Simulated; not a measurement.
# CdGa31O48 (beta gallium oxide): the cost of one run

Computed with an electronic-structure code (DFT PBE+U, scalar-relativistic, plane waves, PAW, unless a step's input says otherwise).

**1. Starting point**

The structure is triclinic, space group P1 (No. 1). The conventional cell has a = 5.798 Å, b = 12.148 Å, c = 12.204 Å, α = 90.00°, β = 103.64°, γ = 90.00°. Ga (site symmetry 1) has 4 O at 1.83 to 1.86 Å as nearest neighbours. Ga (site symmetry 1) has 4 O at 1.74 to 1.83 Å as nearest neighbours. Only part of the 80 independent sites is listed.

Structure file:

```cif
data_structure
_symmetry_space_group_name_H-M 'P 1'
_symmetry_Int_Tables_number 1
_cell_length_a 12.2140
_cell_length_b 12.1484
_cell_length_c 5.7981
_cell_angle_alpha 90.000
_cell_angle_beta 103.830
_cell_angle_gamma 90.000
_cell_volume 835.38
loop_
_atom_site_label
_atom_site_type_symbol
_atom_site_fract_x
_atom_site_fract_y
_atom_site_fract_z
_atom_site_occupancy
Ga1 Ga 0.09050 0.75000 0.79460 1
Ga2 Ga 0.59050 0.87500 0.79460 1
Ga3 Ga 0.09050 0.50000 0.79460 1
Ga4 Ga 0.59050 0.62500 0.79460 1
Ga5 Ga 0.09050 0.25000 0.79460 1
Ga6 Ga 0.59050 0.37500 0.79460 1
Ga7 Ga 0.09050 0.00000 0.79460 1
Ga8 Ga 0.59050 0.12500 0.79460 1
Ga9 Ga 0.90950 0.75000 0.20540 1
Ga10 Ga 0.40950 0.87500 0.20540 1
Ga11 Ga 0.90950 0.50000 0.20540 1
Ga12 Ga 0.40950 0.62500 0.20540 1
Ga13 Ga 0.90950 0.25000 0.20540 1
Ga14 Ga 0.40950 0.37500 0.20540 1
Ga15 Ga 0.90950 0.00000 0.20540 1
Ga16 Ga 0.40950 0.12500 0.20540 1
Cd1 Cd 0.65866 0.75000 0.31402 1
Ga17 Ga 0.15866 0.87500 0.31402 1
Ga18 Ga 0.65866 0.50000 0.31402 1
Ga19 Ga 0.15866 0.62500 0.31402 1
Ga20 Ga 0.65866 0.25000 0.31402 1
Ga21 Ga 0.15866 0.37500 0.31402 1
Ga22 Ga 0.65866 0.00000 0.31402 1
Ga23 Ga 0.15866 0.12500 0.31402 1
Ga24 Ga 0.34134 0.75000 0.68598 1
Ga25 Ga 0.84134 0.87500 0.68598 1
Ga26 Ga 0.34134 0.50000 0.68598 1
Ga27 Ga 0.84134 0.62500 0.68598 1
Ga28 Ga 0.34134 0.25000 0.68598 1
Ga29 Ga 0.84134 0.37500 0.68598 1
Ga30 Ga 0.34134 0.00000 0.68598 1
Ga31 Ga 0.84134 0.12500 0.68598 1
O1 O 0.16450 0.75000 0.10980 1
O2 O 0.66450 0.87500 0.10980 1
O3 O 0.16450 0.50000 0.10980 1
O4 O 0.66450 0.62500 0.10980 1
O5 O 0.16450 0.25000 0.10980 1
O6 O 0.66450 0.37500 0.10980 1
O7 O 0.16450 0.00000 0.10980 1
O8 O 0.66450 0.12500 0.10980 1
O9 O 0.83550 0.75000 0.89020 1
O10 O 0.33550 0.87500 0.89020 1
O11 O 0.83550 0.50000 0.89020 1
O12 O 0.33550 0.62500 0.89020 1
O13 O 0.83550 0.25000 0.89020 1
O14 O 0.33550 0.37500 0.89020 1
O15 O 0.83550 0.00000 0.89020 1
O16 O 0.33550 0.12500 0.89020 1
O17 O 0.17330 0.75000 0.56320 1
O18 O 0.67507 0.89007 0.59324 1
O19 O 0.17330 0.50000 0.56320 1
O20 O 0.67330 0.62500 0.56320 1
O21 O 0.17330 0.25000 0.56320 1
O22 O 0.67330 0.37500 0.56320 1
O23 O 0.17330 0.00000 0.56320 1
O24 O 0.67330 0.12500 0.56320 1
O25 O 0.82670 0.75000 0.43680 1
O26 O 0.32670 0.87500 0.43680 1
O27 O 0.82670 0.50000 0.43680 1
O28 O 0.32670 0.62500 0.43680 1
O29 O 0.82670 0.25000 0.43680 1
O30 O 0.32670 0.37500 0.43680 1
O31 O 0.82670 0.00000 0.43680 1
O32 O 0.32670 0.12500 0.43680 1
O33 O 0.49590 0.75000 0.25660 1
O34 O 0.99590 0.87500 0.25660 1
O35 O 0.49590 0.50000 0.25660 1
O36 O 0.99590 0.62500 0.25660 1
O37 O 0.49590 0.25000 0.25660 1
O38 O 0.99590 0.37500 0.25660 1
O39 O 0.49590 0.00000 0.25660 1
O40 O 0.99590 0.12500 0.25660 1
O41 O 0.50410 0.75000 0.74340 1
O42 O 0.00410 0.87500 0.74340 1
O43 O 0.50410 0.50000 0.74340 1
O44 O 0.00410 0.62500 0.74340 1
O45 O 0.50410 0.25000 0.74340 1
O46 O 0.00410 0.37500 0.74340 1
O47 O 0.50410 0.00000 0.74340 1
O48 O 0.00410 0.12500 0.74340 1
```

The structure rests on a cell from the Crystallography Open Database, changed: a supercell is built; atom 17 becomes Cd; 1 atom is moved.

**2. Relaxing the atoms: CdGa31O48 defect cell, total moment held at 1 μB**

input.yaml

```yaml
crystal:
  lattice:
    - [12.214, 0.0, 0.0]
    - [0.0, 12.1484, 0.0]
    - [-1.3859888959, 0.0, 5.630008738]
  atoms:
    - { symbol: Ga, position: [0.0905, 0.75, 0.7946] }
    - { symbol: Ga, position: [0.5905, 0.875, 0.7946] }
    - { symbol: Ga, position: [0.0905, 0.5, 0.7946] }
    - { symbol: Ga, position: [0.5905, 0.625, 0.7946] }
    - { symbol: Ga, position: [0.0905, 0.25, 0.7946] }
    - { symbol: Ga, position: [0.5905, 0.375, 0.7946] }
    - { symbol: Ga, position: [0.0905, 0.0, 0.7946] }
    - { symbol: Ga, position: [0.5905, 0.125, 0.7946] }
    - { symbol: Ga, position: [0.9095, 0.75, 0.2054] }
    - { symbol: Ga, position: [0.4095, 0.875, 0.2054] }
    - { symbol: Ga, position: [0.9095, 0.5, 0.2054] }
    - { symbol: Ga, position: [0.4095, 0.625, 0.2054] }
    - { symbol: Ga, position: [0.9095, 0.25, 0.2054] }
    - { symbol: Ga, position: [0.4095, 0.375, 0.2054] }
    - { symbol: Ga, position: [0.9095, 0.0, 0.2054] }
    - { symbol: Ga, position: [0.4095, 0.125, 0.2054] }
    - { symbol: Cd, position: [0.65866, 0.75, 0.31402] }
    - { symbol: Ga, position: [0.15866, 0.875, 0.31402] }
    - { symbol: Ga, position: [0.65866, 0.5, 0.31402] }
    - { symbol: Ga, position: [0.15866, 0.625, 0.31402] }
    - { symbol: Ga, position: [0.65866, 0.25, 0.31402] }
    - { symbol: Ga, position: [0.15866, 0.375, 0.31402] }
    - { symbol: Ga, position: [0.65866, 0.0, 0.31402] }
    - { symbol: Ga, position: [0.15866, 0.125, 0.31402] }
    - { symbol: Ga, position: [0.34134, 0.75, 0.68598] }
    - { symbol: Ga, position: [0.84134, 0.875, 0.68598] }
    - { symbol: Ga, position: [0.34134, 0.5, 0.68598] }
    - { symbol: Ga, position: [0.84134, 0.625, 0.68598] }
    - { symbol: Ga, position: [0.34134, 0.25, 0.68598] }
    - { symbol: Ga, position: [0.84134, 0.375, 0.68598] }
    - { symbol: Ga, position: [0.34134, 0.0, 0.68598] }
    - { symbol: Ga, position: [0.84134, 0.125, 0.68598] }
    - { symbol: O, position: [0.1645, 0.75, 0.1098] }
    - { symbol: O, position: [0.6645, 0.875, 0.1098] }
    - { symbol: O, position: [0.1645, 0.5, 0.1098] }
    - { symbol: O, position: [0.6645, 0.625, 0.1098] }
    - { symbol: O, position: [0.1645, 0.25, 0.1098] }
    - { symbol: O, position: [0.6645, 0.375, 0.1098] }
    - { symbol: O, position: [0.1645, 0.0, 0.1098] }
    - { symbol: O, position: [0.6645, 0.125, 0.1098] }
    - { symbol: O, position: [0.8355, 0.75, 0.8902] }
    - { symbol: O, position: [0.3355, 0.875, 0.8902] }
    - { symbol: O, position: [0.8355, 0.5, 0.8902] }
    - { symbol: O, position: [0.3355, 0.625, 0.8902] }
    - { symbol: O, position: [0.8355, 0.25, 0.8902] }
    - { symbol: O, position: [0.3355, 0.375, 0.8902] }
    - { symbol: O, position: [0.8355, 0.0, 0.8902] }
    - { symbol: O, position: [0.3355, 0.125, 0.8902] }
    - { symbol: O, position: [0.1733, 0.75, 0.5632] }
    - { symbol: O, position: [0.6750650924, 0.8900670047, 0.5932354774] }
    - { symbol: O, position: [0.1733, 0.5, 0.5632] }
    - { symbol: O, position: [0.6733, 0.625, 0.5632] }
    - { symbol: O, position: [0.1733, 0.25, 0.5632] }
    - { symbol: O, position: [0.6733, 0.375, 0.5632] }
    - { symbol: O, position: [0.1733, 0.0, 0.5632] }
    - { symbol: O, position: [0.6733, 0.125, 0.5632] }
    - { symbol: O, position: [0.8267, 0.75, 0.4368] }
    - { symbol: O, position: [0.3267, 0.875, 0.4368] }
    - { symbol: O, position: [0.8267, 0.5, 0.4368] }
    - { symbol: O, position: [0.3267, 0.625, 0.4368] }
    - { symbol: O, position: [0.8267, 0.25, 0.4368] }
    - { symbol: O, position: [0.3267, 0.375, 0.4368] }
    - { symbol: O, position: [0.8267, 0.0, 0.4368] }
    - { symbol: O, position: [0.3267, 0.125, 0.4368] }
    - { symbol: O, position: [0.4959, 0.75, 0.2566] }
    - { symbol: O, position: [0.9959, 0.875, 0.2566] }
    - { symbol: O, position: [0.4959, 0.5, 0.2566] }
    - { symbol: O, position: [0.9959, 0.625, 0.2566] }
    - { symbol: O, position: [0.4959, 0.25, 0.2566] }
    - { symbol: O, position: [0.9959, 0.375, 0.2566] }
    - { symbol: O, position: [0.4959, 0.0, 0.2566] }
    - { symbol: O, position: [0.9959, 0.125, 0.2566] }
    - { symbol: O, position: [0.5041, 0.75, 0.7434] }
    - { symbol: O, position: [0.0041, 0.875, 0.7434] }
    - { symbol: O, position: [0.5041, 0.5, 0.7434] }
    - { symbol: O, position: [0.0041, 0.625, 0.7434] }
    - { symbol: O, position: [0.5041, 0.25, 0.7434] }
    - { symbol: O, position: [0.0041, 0.375, 0.7434] }
    - { symbol: O, position: [0.5041, 0.0, 0.7434] }
    - { symbol: O, position: [0.0041, 0.125, 0.7434] }
scf:
  occupations: { method: fixed }
output:
  forces: true
  stress: false
  eigenvalues: true
  efg: { quadrupole_moments_barn: { Cd: 0.765 } }
hamiltonian:
  xc: pbe
  hubbard: { sites: [{ species: O, l: p, u_eff: 9.0 }] }
kpoints:
  mp_grid: { grid: [1, 1, 2] }
basis:
  ecutwfc: 500
relax:
  f_tol: 0.01
  max_steps: 60
magnetization:
  spin_polarized: true
  initial_magnetization: 1
  spin_locking: { lock_magnetization: hard }
```

Command:

```sh
dft run input.yaml --threads 16 --pin off --max-ram 32768MiB --backend cpu --events-out ev --progress --plain --runs-dir out
```

**Question.** How long does this run take on 16 threads of Intel Xeon 6975P-C (Granite Rapids), shared host, and how much memory does it need?

About 5.2 min, with a peak of 8.3 GiB.
